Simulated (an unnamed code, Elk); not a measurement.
**Do two all-electron codes agree on RbCl?**

```yaml
crystal:
  lattice:
    - [3.74200, 0.00000, 0.00000]
    - [0.00000, 3.74200, 0.00000]
    - [0.00000, 0.00000, 3.74200]
  atoms:
    - { symbol: Rb, position: [0.00000, 0.00000, 0.00000] }
    - { symbol: Cl, position: [0.50000, 0.50000, 0.50000] }
```

Atom numbers follow the list: Rb1, Cl2.

The conventional cell has a = 3.742 Å, b = 3.742 Å, c = 3.742 Å, α = 90.00°, β = 90.00°, γ = 90.00°. Rb (atom 1) has 8 Cl at 3.24 Å as nearest neighbours. Cl (atom 2) is surrounded by 8 Rb at 3.24 Å.

The cell comes from COD entry 1011313, which wasn't checked; take it as a given geometry.

Levels of theory: DFT, PBE, all-electron LAPW, scalar-relativistic (unnamed code); DFT, PBE, all-electron APW+lo, Dirac cores, scalar-relativistic bands (Elk 11.2.3 with local patches).

For LAPW: a Γ-centred 7×7×7 k mesh, Fermi–Dirac smearing of 0.02 eV, basis error target 0.25 meV/atom, no spin polarisation. Elk uses a Γ-centred 6×6×6 k mesh, Fermi–Dirac smearing of 0.0272 eV, R·Kmax = 8 on the mean sphere radius, lmax = 10; local orbitals for empty d or f shells were added to the species files.

Levels are in eV from the valence-band top of each run, named by the unnamed code's filling and matched by band index.

```json
{"quantity": "band gap (eV)", "unnamed code": "5.751", "Elk": "5.773", "difference": "+0.022"}
{"quantity": "third level below zero at Γ (0.000, 0.000, 0.000)", "unnamed code": "-0.059", "Elk": "-0.059", "difference": "0.000"}
{"quantity": "lowest empty level at Γ (0.000, 0.000, 0.000)", "unnamed code": "5.751", "Elk": "5.773", "difference": "+0.022"}
{"quantity": "third level below zero at X (0.000, 0.500, 0.000)", "unnamed code": "-1.875", "Elk": "-1.869", "difference": "+0.006"}
{"quantity": "highest filled level at X (0.000, 0.500, 0.000)", "unnamed code": "-0.275", "Elk": "-0.275", "difference": "0.000"}
{"quantity": "lowest empty level at X (0.000, 0.500, 0.000)", "unnamed code": "7.679", "Elk": "7.710", "difference": "+0.031"}
{"quantity": "third level below zero at R (0.500, 0.500, 0.500)", "unnamed code": "-1.593", "Elk": "-1.589", "difference": "+0.004"}
```

How closely do the listed levels (all under 8 eV) agree, and where least?

On average within 11 meV; the largest difference is 31 meV, for the lowest empty level at X (0.000, 0.500, 0.000). Mesh, smearing or basis can differ between the runs, so the differences give a measure of numerical error and don't rank the programs.

Wall-clock times with 2 atoms in the input: unnamed code, 7.9 s on one thread (processor not recorded). The unnamed code was a development build.
